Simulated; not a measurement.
SmSn3, 4 atoms in the cell. It takes space group Pm-3m (No. 221, cubic). The conventional cell has a = 4.677 Å, b = 4.677 Å, c = 4.677 Å, α = 90.00°, β = 90.00°, γ = 90.00°. Sm (site symmetry m-3m) has 12 Sn at 3.31 Å as nearest neighbours. Sn (site symmetry 4/mmm) is surrounded by 4 Sm at 3.31 Å and 8 Sn at 3.31 Å. 

```yaml
Program: an electronic-structure code
Task: single point
Functional: PBE
Potentials_or_basis: built-in PAW
Cutoff: "420 eV (not typed: the program's choice for these potentials)"
k_mesh: 6 × 6 × 6
Occupations: fermi-dirac, width 0.05 eV
Spin: collinear spin, ferromagnetic start
Starting_moments: "[5.0, 0.0, 0.0, 0.0] μB"
```

Potentials or basis: built-in PAW.

Launch:

```bash
$ dft run input.yaml --threads 2 --pin off --max-ram 5120MiB --backend cpu --events-out ev --progress --plain --runs-dir out
```

Hardware: 2 threads of AMD EPYC 7B13 (Zen 3), with other jobs on the host.

Question: How long does it take, and how much memory?

Answer: It took 9.1 s on 2 threads of AMD EPYC 7B13 (Zen 3) (shared host), peak memory 0.48 GiB. Counts: scf iterations 17, plane waves 2007, k points 20, bands 38.
